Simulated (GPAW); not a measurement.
The system is I.

```
I
1.0
     0.00000    2.36560    3.90984
     2.19225    0.00000    3.90984
     2.19225    2.36560    0.00000
I
1
Direct
  0.00000 0.00000 0.00000
```

| Quantity | Value |
| --- | --- |
| Program | GPAW 26.7.0 |
| Task | relaxation of cell and atoms |
| Functional | MS2 |
| Potentials or basis | GPAW PAW data sets (gpaw-data 1.2.1) |
| Cutoff | 600 eV |
| Basis | pw |
| k mesh | 7 × 7 × 7 |
| Occupations | fermi-dirac, width 0.05 eV |
| Spin | no spin polarisation |

At the start: pressure -0.6 GPa; volume 40.55 Å³/atom.

Where does the relaxation end?

Over 6 steps the energy falls by 2.5 meV/atom and the volume is 40.35 Å³/atom (-0.5 %); space group Fmmm (No. 69, to 0.05 Å).

The path:
| step | energy change (eV) | largest force (eV/Å) | pressure (GPa) | volume (Å³) |
| --- | --- | --- | --- | --- |
| 1 | 0.0000 | 0.0000 | -0.56 | 40.55 |
| 2 | -0.0013 | 0.0000 | -0.32 | 40.31 |
| 3 | -0.0022 | 0.0000 | 0.07 | 39.94 |
| 4 | -0.0022 | 0.0000 | 0.05 | 39.97 |
| 5 | -0.0024 | 0.0000 | -0.03 | 40.26 |
| 6 | -0.0025 | 0.0000 | -0.02 | 40.35 |

Final structure:
```yaml
crystal:
  lattice:
    - [0.00000, 2.33591, 3.94851]
    - [2.18762, 0.00000, 3.94851]
    - [2.18762, 2.33591, 0.00000]
  atoms:
    - { symbol: I, position: [0.00000, 0.00000, 0.00000] }
```

Caveat: the real-space grid changes only in steps as the cell moves; the PAW data sets were made with another functional, which shifts forces and pressure a little; an odd number of electrons without spin polarisation forces a metal; a magnetic or distorted state may lie lower.

The MS2 cell relaxation behind this took 16 min on one thread of Arm Neoverse V1. The host was shared with other jobs, which can slow a run.
